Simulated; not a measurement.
# Ho: single point with PBE

Ho:

```
Ho
1.0
     3.55247    0.00000    0.00000
    -1.77623    3.07653    0.00000
     0.00000    0.00000   11.36327
Ho
4
Direct
  0.66667 0.33333 0.75000
  0.00000 0.00000 0.50000
  0.33333 0.66667 0.25000
  0.00000 0.00000 0.00000
```

| Property | Result |
| --- | --- |
| Program | unnamed code |
| Task | single point |
| Functional | PBE |
| Potentials or basis | built-in PAW |
| Cutoff | 420 eV (not typed: the program's choice for these potentials) |
| k mesh | 7 × 7 × 2 |
| Occupations | fermi-dirac, width 0.05 eV |
| Spin | collinear spin, ferromagnetic start |
| Starting moments | [3.0, 3.0, 3.0, 3.0] μB |
| Fixed moment | 12 μB |

The pressure is 3.7 GPa and the net moment is 12.00 μB per cell. The absolute moment is 14.75 μB per cell and the site moments are Ho +3.22, +3.20 μB.

It took 29 s on 2 threads of Arm Neoverse V2, with other jobs on the host, peak memory 0.48 GiB.

Caveat: the magnetic or orbital state may not be the lowest; the total moment is fixed, so each spin has its own Fermi level; the thresholds are loose for stress. The state reached can hang on the start; a lower one may exist.
